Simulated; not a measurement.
All numbers below come from an electronic-structure code, DFT PBE, scalar-relativistic, plane waves, PAW. Settings: cutoff 420 eV, Γ-centred meshes no coarser than 0.19 Å⁻¹ for metals and 0.3 Å⁻¹ for insulators (2π included), Gaussian smearing.

These are static lattice energies at zero pressure. Larger cells and other orderings weren't all tried, so the list isn't exhaustive. The k mesh leaves about 4 meV/atom of noise in metals. No run is spin-polarised.

5 distinct structures were compared, and only named types are asked about.

Q: Which is lower for ZrSe₃, the ReO3 or the A15 structure, and by how much?

A: The A15 structure, by 158 meV/atom. It takes 19.7 Å³/atom against 35.9.

Q: Which is lower for ZrSe₃, the ReO3 or the TiAl3 (D0_22) structure, and by how much?

A: The ReO3 structure, by 190 meV/atom. It takes 35.9 Å³/atom against 20.1.

Q: Which is lower for ZrSe₃, the A15 or the TiAl3 (D0_22) structure, and by how much?

A: The A15 structure, by 348 meV/atom. It takes 19.7 Å³/atom against 20.1.

Timing: 7 of the runs behind this (PBE cell relaxation; inputs of 2 to 8 atoms) took 29 s to 8 min of wall time each (median 93 s), on one thread of Intel Xeon 6975P-C (Granite Rapids) or Intel Xeon Platinum 8259CL (Skylake/Cascade Lake), where recorded. Some hosts were shared with other jobs. The program was a development build.
